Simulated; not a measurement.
A relaxation computed with an electronic-structure code, from input to last step.

```yaml
crystal:
  lattice:
    - [5.4700937624, -5.4700937624, 5.4700937624]
    - [-5.4700937624, 5.4700937624, 5.4700937624]
    - [-5.4700937624, -5.4700937624, -5.4700937624]
  atoms:
    - { symbol: In, position: [0.2545382795, -5.75904e-05, -0.0013083854] }
    - { symbol: Si, position: [0.5034202094, -0.0005049841, 0.7479249926] }
    - { symbol: Si, position: [0.7502109116, -0.0005239569, 0.4997772926] }
    - { symbol: Si, position: [-0.0019139249, 0.2526816821, -0.0001996131] }
    - { symbol: Si, position: [0.2502847028, 0.2526256579, 0.747925797] }
    - { symbol: Si, position: [-0.0022693934, -0.0005314462, 0.2521758759] }
    - { symbol: Si, position: [0.7503390482, 0.499547958, -0.0001666767] }
    - { symbol: Si, position: [0.5027537882, 0.251962439, 0.5045851226] }
    - { symbol: Si, position: [0.7557400667, 0.2517046011, 0.2520097122] }
    - { symbol: Si, position: [-0.0029516258, 0.4940169309, 0.74658511] }
    - { symbol: Si, position: [0.5034737033, 0.7472946174, -0.0001978524] }
    - { symbol: Si, position: [0.2502661666, 0.4994143626, 0.4997708229] }
    - { symbol: Si, position: [0.7448038369, 0.7462571923, 0.7465889547] }
    - { symbol: Si, position: [0.5025042824, 0.5049602838, 0.2520181509] }
    - { symbol: Si, position: [-0.0027570353, 0.7464508154, 0.4949232996] }
    - { symbol: Si, position: [0.250260426, 0.7469450965, 0.252173988] }
    - { symbol: Si, position: [0.2516760986, -0.001004242, 0.2704650659] }
    - { symbol: Si, position: [0.5160512194, -0.0002172372, 0.0022286424] }
    - { symbol: Si, position: [0.7521770056, -0.0005094754, 0.7484470253] }
    - { symbol: Si, position: [0.0036289567, 0.2513455398, 0.251366151] }
    - { symbol: Si, position: [0.249177739, 0.2677048238, 0.0008707822] }
    - { symbol: Si, position: [-0.0010647508, -0.0004963481, 0.5018716693] }
    - { symbol: Si, position: [0.7484014023, 0.4976091788, 0.2465954119] }
    - { symbol: Si, position: [0.5015909706, 0.2508003494, 0.753143312] }
    - { symbol: Si, position: [0.7487731818, 0.2461060285, 0.4979883844] }
    - { symbol: Si, position: [-0.0015998282, 0.5009223259, -0.0004894833] }
    - { symbol: Si, position: [0.5021368099, 0.7528484284, 0.2513674648] }
    - { symbol: Si, position: [0.2502820932, 0.5013917988, 0.7484486734] }
    - { symbol: Si, position: [0.7517082398, 0.7476077172, -0.0004887204] }
    - { symbol: Si, position: [0.4968986337, 0.4979828938, 0.4979895416] }
    - { symbol: Si, position: [-0.0175915267, 0.7259181686, 0.7274368393] }
    - { symbol: Si, position: [0.2502941843, 0.7481462996, 0.5018725077] }
  host:
    lattice:
      - [0.0, 2.7350468812, 2.7350468812]
      - [2.7350468812, 0.0, 2.7350468812]
      - [2.7350468812, 2.7350468812, 0.0]
    atoms:
      - { symbol: Si, position: [0.75, 0.75, 0.75] }
      - { symbol: Si, position: [0.5, 0.5, 0.5] }
total_charge: -1
basis:
  ecutwfc: 420
  xc_grid: 2
kpoints:
  mp_grid: { grid: [2, 2, 2], shift: [0.5, 0.5, 0.5] }
hamiltonian:
  xc: pbe
scf:
  occupations: { method: gaussian, width: 0.01 }
output:
  forces: true
  stress: false
  eigenvalues: true
  charged_corrections:
    defect_position: [0.25, 0.0, 0.0]
    epsilon: [[12.9823, 0.0, 0.0], [0.0, 12.9823, 0.0], [0.0, 0.0, 12.9823]]
relax:
  adjacent_minimum: "off"
  f_tol: 0.025
  max_steps: 45
```

```bash
dft run input.yaml --threads 4 --pin off --max-ram 8192MiB --backend cpu --events-out ev --progress --plain --runs-dir out
```

These are results of DFT PBE, scalar-relativistic, plane waves, PAW, not measurements.

The cell holds a point defect: In on a Si site (a), charge −1.

Of 4 frames 3 are shown, positions in Å and forces in eV/Å; the SCF threshold varies from step to step.

```xyz
32
Lattice="5.4701 -5.4701 5.4701 -5.4701 5.4701 5.4701 -5.4701 -5.4701 -5.4701" Properties=species:S:1:pos:R:3:forces:R:3 pbc="T T T" step=1 free_energy_over_end_meV_per_atom=2.52
In    1.3998   -1.3855    1.3992   -0.3968    0.3437   -0.6482
Si   -1.3347   -6.8477   -1.3402   -0.1058   -0.2590   -0.1026
Si    1.3728   -6.8404    1.3670   -0.0009   -0.0232   -0.0046
Si   -1.3916    1.3938    1.3728   -0.0332    0.0327    0.0736
Si   -4.1040   -4.0784   -1.3403   -0.2182   -0.0356   -0.0411
Si   -1.3889   -1.3699   -1.3947    0.0298   -0.2752    0.0069
Si    1.3728   -1.3709    6.8379   -0.0015    0.0080   -0.0604
Si   -1.3883   -4.1320    1.3682   -0.0712   -0.0853   -0.1908
Si    1.3786   -4.1356    4.1323    0.1189   -0.0048   -0.0202
Si   -6.8024   -1.3654   -1.3977    0.1873   -0.0240   -0.1406
Si   -1.3326    1.3348    6.8429   -0.0413    0.0149    0.1303
Si   -4.0967   -1.3709    1.3670   -0.0452    0.0054   -0.0028
Si   -4.0919   -4.0760    4.0723    0.3287   -0.1755    0.1539
Si   -1.3920   -1.3651    4.1324    0.0022    0.1509   -0.0329
Si   -6.8055    1.3910    1.3608    0.1613    0.1019   -0.0598
Si   -4.0963    1.3375    4.0754   -0.1608   -0.1137   -0.0908
Si   -0.0973   -2.8617   -0.1083    0.1903    0.4657    0.2429
Si    2.8118   -2.8362    2.8095    0.4330   -0.1427    0.4121
Si    0.0232   -8.2113    0.0176   -0.0206    0.0971   -0.0358
Si   -2.7300   -0.0200    0.0197   -0.0663    0.0226   -0.0351
Si   -0.1061    0.0966    2.8226    0.2573   -0.1247    0.0352
Si   -2.7484   -2.7422   -2.7538    0.0240    0.1369    0.0439
Si    0.0230   -2.7208    5.4669   -0.0167   -0.0148    0.1272
Si   -2.7479   -5.4916   -0.0041    0.0499    0.0432    0.1519
Si    0.0256   -5.4737    2.7180   -0.0274   -0.0871    0.0216
Si   -2.7462    2.7515    2.7340   -0.0039   -0.0133   -0.0438
Si   -2.7464   -0.0036    5.4899    0.0360   -0.0757   -0.0381
Si   -5.4677   -2.7205    0.0176    0.1267   -0.0357   -0.0383
Si    0.0251   -0.0198    8.2041   -0.0233    0.0248   -0.0358
Si   -2.7300   -2.7181    2.7180   -0.0699   -0.0247    0.0267
Si   -8.0462    0.0879   -0.1045   -0.8059    0.0153    0.1398
Si   -5.4686   -0.0220    2.7163    0.1633    0.0519    0.0557
32
Lattice="5.4701 -5.4701 5.4701 -5.4701 5.4701 5.4701 -5.4701 -5.4701 -5.4701" Properties=species:S:1:pos:R:3:forces:R:3 pbc="T T T" step=2 free_energy_over_end_meV_per_atom=0.27
In    1.3694   -1.3658    1.3478    0.0868   -0.0650    0.2544
Si   -1.3325   -6.8569   -1.3407   -0.0431   -0.0708   -0.0450
Si    1.3736   -6.8399    1.3648    0.0055   -0.0235    0.0116
Si   -1.3882    1.3907    1.3845   -0.0300    0.0248    0.0250
Si   -4.1109   -4.0832   -1.3432   -0.0456   -0.0093   -0.0239
Si   -1.3855   -1.3873   -1.3931   -0.0189   -0.0668   -0.0148
Si    1.3734   -1.3706    6.8358    0.0064   -0.0052    0.0195
Si   -1.3819   -4.1281    1.3515   -0.0313   -0.0298   -0.0182
Si    1.3890   -4.1365    4.1302    0.0291    0.0153   -0.0182
Si   -6.8091   -1.3541   -1.3887    0.0591   -0.0317   -0.0660
Si   -1.3329    1.3349    6.8527   -0.0153    0.0137    0.0417
Si   -4.0967   -1.3725    1.3662    0.0069   -0.0018    0.0094
Si   -4.0820   -4.0825    4.0771    0.0921   -0.0234    0.0240
Si   -1.3848   -1.3570    4.1248    0.0010    0.0271   -0.0081
Si   -6.8083    1.3848    1.3498    0.0410    0.0435    0.0126
Si   -4.1118    1.3404    4.0818   -0.0158   -0.0333   -0.0467
Si   -0.0735   -2.8206   -0.0833   -0.1644   -0.1149   -0.1310
Si    2.8259   -2.8307    2.8207    0.0103    0.0688   -0.0022
Si    0.0248   -8.2130    0.0180   -0.0179    0.0261   -0.0077
Si   -2.7258   -0.0231    0.0187   -0.0096    0.0135   -0.0081
Si   -0.0810    0.0823    2.8135   -0.0066    0.0292    0.1003
Si   -2.7488   -2.7417   -2.7557    0.0388    0.0227    0.0304
Si    0.0239   -2.7225    5.4687   -0.0192   -0.0221   -0.0012
Si   -2.7440   -5.4914   -0.0011    0.0255    0.0254    0.0084
Si    0.0229   -5.4756    2.7179   -0.0123    0.0121    0.0158
Si   -2.7497    2.7516    2.7392    0.0295   -0.0240   -0.0240
Si   -2.7431   -0.0043    5.4856    0.0072    0.0047   -0.0029
Si   -5.4645   -2.7233    0.0157   -0.0006   -0.0083   -0.0014
Si    0.0253   -0.0233    8.2083   -0.0174    0.0132   -0.0315
Si   -2.7283   -2.7220    2.7169   -0.0044   -0.0165    0.0138
Si   -8.1092    0.0754   -0.0830    0.0127    0.1881   -0.1376
Si   -5.4629   -0.0210    2.7176    0.0007    0.0182    0.0210
32
Lattice="5.4701 -5.4701 5.4701 -5.4701 5.4701 5.4701 -5.4701 -5.4701 -5.4701" Properties=species:S:1:pos:R:3:forces:R:3 pbc="T T T" step=4 free_energy_over_end_meV_per_atom=0.00
In    1.3734   -1.3712    1.3656    0.0017   -0.0006    0.0038
Si   -1.3340   -6.8611   -1.3418   -0.0027    0.0045   -0.0024
Si    1.3744   -6.8421    1.3662    0.0000   -0.0007    0.0011
Si   -1.3880    1.3903    1.3859    0.0011   -0.0030   -0.0055
Si   -4.1142   -4.0805   -1.3408    0.0033   -0.0019   -0.0057
Si   -1.3877   -1.3909   -1.3952    0.0005    0.0050    0.0028
Si    1.3743   -1.3716    6.8367   -0.0002   -0.0005   -0.0001
Si   -1.3875   -4.1337    1.3487    0.0021    0.0007    0.0034
Si    1.3928   -4.1342    4.1289   -0.0058    0.0037   -0.0044
Si   -6.8039   -1.3537   -1.3955   -0.0021   -0.0059    0.0041
Si   -1.3339    1.3365    6.8561   -0.0033    0.0019   -0.0047
Si   -4.0958   -1.3721    1.3665   -0.0006   -0.0008    0.0012
Si   -4.0773   -4.0808    4.0756   -0.0019   -0.0002    0.0011
Si   -1.3875   -1.3540    4.1287    0.0023   -0.0024   -0.0032
Si   -6.8040    1.3903    1.3487   -0.0010   -0.0036    0.0040
Si   -4.1144    1.3355    4.0752    0.0061    0.0048    0.0027
Si   -0.0838   -2.8303   -0.0913    0.0014    0.0014    0.0010
Si    2.8309   -2.8294    2.8241    0.0003    0.0006    0.0005
Si    0.0248   -8.2123    0.0177    0.0010    0.0010   -0.0008
Si   -2.7257   -0.0228    0.0179    0.0019   -0.0011   -0.0008
Si   -0.0840    0.0862    2.8249    0.0042   -0.0035   -0.0008
Si   -2.7473   -2.7419   -2.7542    0.0000    0.0003    0.0011
Si    0.0252   -2.7212    5.4672    0.0016   -0.0010   -0.0011
Si   -2.7459   -5.4929   -0.0030   -0.0023   -0.0013    0.0002
Si    0.0253   -5.4726    2.7156    0.0016    0.0028    0.0019
Si   -2.7475    2.7493    2.7369    0.0012   -0.0016    0.0003
Si   -2.7458   -0.0021    5.4878   -0.0036   -0.0002    0.0003
Si   -5.4659   -2.7214    0.0177    0.0010    0.0020    0.0006
Si    0.0252   -0.0230    8.2071   -0.0007    0.0007   -0.0009
Si   -2.7263   -2.7214    2.7162   -0.0015    0.0007    0.0000
Si   -8.1069    0.0859   -0.0910   -0.0048   -0.0002    0.0002
Si   -5.4657   -0.0230    2.7158   -0.0009   -0.0014    0.0002
```

It took 99 s on 4 threads of Intel(R) Xeon(R) Processor @ 2.10GHz (Emerald Rapids) (shared host), peak memory 1.5 GiB.